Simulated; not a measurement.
# Property card for Fe₂C

Method: DFT PBE, scalar-relativistic, plane waves, PAW.

Cutoff 420 eV; k points 8×8×12 on the computed 6-atom cell (Γ-centred); Gaussian smearing, width 0.10 eV; collinear spin from starting moments 1.73 1.73 1.73 1.73 -0.12 -0.12 μB.

The structure is relaxed at this level of theory with its symmetry kept. Whether it is the stable form of this composition wasn't checked.

```cif
data_structure
_symmetry_space_group_name_H-M 'P 1'
_symmetry_Int_Tables_number 1
_cell_length_a 4.2698
_cell_length_b 4.7086
_cell_length_c 2.8158
_cell_angle_alpha 90.000
_cell_angle_beta 90.000
_cell_angle_gamma 90.000
_cell_volume 56.61
loop_
_atom_site_label
_atom_site_type_symbol
_atom_site_fract_x
_atom_site_fract_y
_atom_site_fract_z
_atom_site_occupancy
Fe1 Fe 0.25043 0.65620 0.00000 1
Fe2 Fe 0.74957 0.34380 0.00000 1
Fe3 Fe 0.24957 0.15620 0.50000 1
Fe4 Fe 0.75043 0.84380 0.50000 1
C1 C 0.00000 0.00000 0.00000 1
C2 C 0.50000 0.50000 0.50000 1
```

| Property | Result |
| --- | --- |
| Space group | Pnnm (No. 58) |
| Volume per atom | 9.43 Å³ |
| Formation energy from the elements' standard states (uncorrected) | +0.044 eV/atom |
| Kohn–Sham band gap | none (metal) |
| Density of states at the Fermi level | 5.01 states/eV per cell |
| Löwdin character within 0.5 eV of the Fermi level | Fe 3d 91 % |
| Bulk modulus | 223 GPa |
| Its pressure derivative | 4.6 |
| Total moment | 6.43 μB per cell |
| Site moments (μB; atoms counted from 1 over the whole cell) | Fe (atom 1) 1.57, Fe (atom 2) 1.57, Fe (atom 3) 1.57, Fe (atom 4) 1.57, C (atom 5) -0.11, C (atom 6) -0.11 |

Only this magnetic start was tried.

Cost: 9 runs of about 38 core-minutes in all, on Arm Neoverse V2 (shared hosts).